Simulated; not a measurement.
# Al2Ru: how the free axis answers a strain

Al2Ru, I4/mmm, a = 3.150 Å, c = 8.474 Å. The structure is a Materials Project entry; whether it is the stable form wasn't checked. The program: PBE, PAW, 420 eV, Γ-centred 12×12×4 mesh on 6 atoms, Gaussian smearing 0.10 eV; no spin polarisation. Series: biaxial strain in the a-b plane, c and atoms relaxed; x is the strain in per cent. y is the change of c in per cent of 8.474 Å.

| x (%) | y (%) |
| --- | --- |
| -3.0 | 2.79 |
| -2.0 | 1.77 |
| -1.0 | 0.84 |
| 0.0 | 0.00 |
| 1.0 | -0.79 |
| 2.0 | -1.53 |
| 3.0 | ? |

Problem. Fit y = c1 x + c2 x² to the other rows, say what c1 measures, and predict the missing y.

Solution. Least squares on the rows shown. y = −0.8268 x + 0.03302 x². With no stress along c, c1 = −2C13/C33 = -0.827. At x = 3.0 the fit asked for gives -2.18 %. The run gave -2.18 %, the same to the digits shown.

Run times: 7 of the runs behind this (inputs of 6 atoms) took 4.2 to 26 s of wall time each (median 24 s), on one thread of Intel Xeon 6975P-C (Granite Rapids). The hosts were shared with other jobs. The program was a development build.
